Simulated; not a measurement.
MgO₂ (Pa-3) from a database structure, relaxed with r2SCAN in a plane-wave code: space group Pa-3 (No. 205), cubic; a = 4.834 Å in the conventional setting, 9.41 Å³ an atom. Mg is surrounded by 6 O at 2.08 Å; O is surrounded by 1 O at 1.49 Å and 3 Mg at 2.08 Å. The primitive cell holds 12 atoms in 112.96 Å³. (Simulation; spin polarisation is off.)

Computed values: HSE06 (4×4×4) gives a least gap of 6.35 eV and a least direct gap of 6.49 eV. r2SCAN's ε∞ is 2.85. PBEsol's static dielectric constant, on its own cell and averaged over directions, is 6.6.

Question: What is the density?

Answer: The cell holds 4 Mg, 8 O: M = 4×24.305 + 8×15.999 = 225.21 u in V = 112.96 Å³. ρ = 1.66054 × M/V = 1.66054 × 225.21/112.96 = 3.311 g/cm³, for the static r2SCAN lattice.

Question: At what wavelength does absorption set in by HSE06, excitons left aside?

Answer: λ = 1239.84 eV nm/E: 195 nm for the least gap, where it needs phonons and is weak, and 191 nm for direct transitions. That lies in the ultraviolet, so by this gap the crystal is transparent to visible light.

Question: What refractive index and reflectivity at normal incidence follow, below the gap and above the phonons?

Answer: n = √2.85 = 1.688; R = ((n − 1)/(n + 1))² = (0.688/2.688)² = 6.6 % a face.

Question: As a gate dielectric 3 nm thick, what equivalent oxide thickness and capacitance would it have, with 3.9 for amorphous SiO₂?

Answer: EOT = t × 3.9/κ = 3 × 3.9/6.6 = 1.77 nm; C/A = ε₀κ/t = 8.854 × 6.6/3 = 19.5 fF/µm². This takes the ideal crystal's mean κ, without interface layers.

The meshes of the hybrids are coarse, so their gaps aren't converged to the digits shown.

Timing: 8 timed runs behind this took 7.2 s to 7.9 min of wall time each (median 62 s), on 4 threads of Intel Xeon at 2.5 GHz (Skylake/Cascade Lake). For example: PBE band structure (12 atoms), 13 s; PBEsol relaxation (12 atoms), 55 s; PBE relaxation (12 atoms), 61 s; r2SCAN relaxation (12 atoms), 63 s; PBEsol phonon run, 95 s; HSE06 single point (12 atoms), 7.9 min. The times give a sense of scale, and aren't a controlled comparison. The hosts were shared, and the program was a development build.
